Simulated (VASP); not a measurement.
Runs of VASP 6.6.1 on SnS2 (Berndtite-2T). Symmetry: P-3m1, No. 164, trigonal system. Conventional cell: a = 3.639 Å, b = 3.639 Å, c = 5.868 Å, α = 90.00°, β = 90.00°, γ = 120.00°. Around Sn (site symmetry -3m) lie 6 S at 2.56 Å. S (site symmetry 3m) has 3 Sn at 2.56 Å as nearest neighbours. 

| task | level | cell | cutoff (eV) | smearing | gap on the mesh (eV) | pressure (GPa) | relaxed volume (Å³/atom) | largest force (eV/Å) |
| --- | --- | --- | --- | --- | --- | --- | --- | --- |
| relaxation of cell and atoms | optB86b-vdW | relaxed | 600 | fermi-dirac 0.05 eV | 1.31 | -0.1 | (d) | - |
| relaxation of cell and atoms | vdW-DF2 | relaxed | 600 | fermi-dirac 0.05 eV | 0.90 | 0.1 | (a) | - |
| relaxation of cell and atoms | rev-vdW-DF2 | relaxed | 600 | fermi-dirac 0.05 eV | 1.29 | 0.0 | 23.14 | - |
| relaxation of cell and atoms | vdW-DF-cx | relaxed | 600 | fermi-dirac 0.05 eV | 1.35 | 0.0 | 22.85 | 0.01 |
| relaxation of cell and atoms | BEEF-vdW | relaxed | 600 | fermi-dirac 0.05 eV | 1.60 | 0.0 | 25.56 | - |
| relaxation of cell and atoms | vdW-DF | relaxed | 600 | fermi-dirac 0.05 eV | 1.40 | 0.0 | (c) | - |
| single point | PBE | as given | 520 | gaussian 0.013 eV | 1.48 | 4.2 | - | (b) |
| relaxation of cell and atoms | optB88-vdW | relaxed | 600 | fermi-dirac 0.05 eV | 1.24 | 0.0 | 23.49 | - |

Alike in all rows: potentials or basis VASP PAW PBE potentials, release 64 (Sn_d, S); no spin polarisation; k mesh 8 × 8 × 5.

Q: Fill in the values left out.

A: (a) 25.55; (b) 0.24; (c) 25.59; (d) 23.11.

Caveats: spin-orbit coupling is left out, which moves the levels of the heavy elements; an odd mesh through Γ misses points on the zone boundary, where band edges often lie; the PAW data sets were made with another functional, which shifts forces and pressure a little (some runs); the volume moved by +14 % from the deposited cell, more than functionals usually miss (some runs); this functional lacks dispersion, which binds the layers, so the pressure and a relaxed spacing across them are unreliable (some runs).

A k mesh can miss the band edges, and the runs leave out spin-orbit coupling on Sn.

Cost: 8 timed runs behind this (inputs of 3 atoms) took 37 s to 25 min of wall time each (median 9.5 min), on one MPI rank of Intel Xeon Platinum 8259CL (Skylake/Cascade Lake). Among them: PBE single point, 37 s; vdW-DF-cx cell relaxation, 5.3 min; optB88-vdW cell relaxation, 8.5 min; optB86b-vdW cell relaxation, 10 min; BEEF-vdW cell relaxation, 21 min; vdW-DF cell relaxation, 25 min. Launch command: `mpirun -np 1 vasp_std > vasp.out`. Each time covers all that its run computed. The hosts were shared with other jobs.
